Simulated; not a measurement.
LDA, PBE, PBEsol and r²SCAN on In

```xyz
1
Lattice="-1.6947 1.6947 2.2974 1.6947 -1.6947 2.2974 1.6947 1.6947 -2.2974" Properties=species:S:1:pos:R:3 pbc="T T T"
In    0.0000    0.0000    0.0000
```

Structure from Materials Project entry mp-85 (possibly hypothetical), not relaxed further.

Spin–orbit coupling is left out, though it moves levels of the heavy atoms by tenths of an eV or more.

One fixed cell is solved with several functionals by full-potential LAPW, scalar-relativistically. A positive pressure means that the functional wants a larger cell.

The runs use a Γ-centred 17×17×17 k mesh, Fermi–Dirac smearing of 0.03 eV, basis error target 0.5 meV/atom, no spin polarisation.

```
setting  P (GPa)  lowest level at Γ above −25 eV, from the valence-band top or, without a gap, the Fermi level (eV)
    PBE     1.59                                                                                             -14.67
    LDA    -2.93                                                                                             -14.53
 PBEsol    -1.33                                                                                             -14.57
 r²SCAN    -0.17                                                                                             -15.33
```

Cost: 4 timed runs behind this took 18 to 37 s of wall time each, on one thread (processor not recorded). The program was a development build.
